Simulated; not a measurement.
## TiOs: do energies and stresses tell the same story?

Level of theory: DFT PBE, scalar-relativistic, plane waves, PAW.

Settings: cutoff 420 eV, Γ-centred mesh 14×14×14 on the computed 2-atom cell, Gaussian smearing of 0.10 eV; no spin polarisation.

Relaxed cell: Pm-3m, a = 3.095 Å, b = 3.095 Å, c = 3.095 Å, α = 90.00°, β = 90.00°, γ = 90.00°, 2 atoms in the primitive cell. Whether it is the stable form of this composition wasn't checked.

Energies at zero smearing and pressures from the stress tensor, at volumes with shape and atoms relaxed:
```
V (Å³/atom) E − E(first) (meV/atom) P (GPa)
     13.042                     0.00    41.26
     13.486                   -96.31    28.41
     13.931                  -159.58    17.40
     14.375                  -194.51     8.01
     14.820                  -205.35    -0.01
     15.265                  -195.63    -6.85
     15.709                  -168.36   -12.67
     16.302                  -109.20   -19.09
```

Task: Check P = −dE/dV between neighbouring volumes, and get the bulk modulus from the pressures alone.

Result: With 1 eV/Å³ = 160.2 GPa:
```csv
middle V (Å³/atom),−ΔE/ΔV (GPa),mean P (GPa)
13.264,34.707,34.832
13.708,22.799,22.905
14.153,12.590,12.704
14.598,3.906,3.998
15.042,-3.504,-3.428
15.487,-9.828,-9.757
16.006,-15.988,-15.879
```

The two differ by 0.12 GPa at most. The mean of two end pressures misses the average over a step by about ΔV² P″/12, up to 0.17 GPa here; with that taken off 0.04 GPa remains. The stress is the derivative of the free energy, not of the energy at zero smearing, and with free energies 0.00 GPa remains. Around V = 14.820 Å³/atom, the two neighbours give B = −V ΔP/ΔV = 14.820 × 14.85 / 0.889 = 247.5 GPa, against B0 = 246.1 GPa from the Birch–Murnaghan fit of the energies.

Spin–orbit coupling is left out, which can shift energies with elements as heavy as these.

Wall time of the runs with 2 atoms in the input, where recorded: PBE single point (8 runs), 2.8 to 21 s each on one thread; PBE cell relaxation, 5.6 s on 4 threads. They ran on Arm Neoverse V1. Launch command of the longest: `dft run input.yaml --threads 1 --pin off --max-ram 2560MiB --backend cpu --events-out ev --progress --plain --runs-dir out`. The times give a sense of scale, and aren't a controlled comparison. The hosts were shared, and the program was a development build.
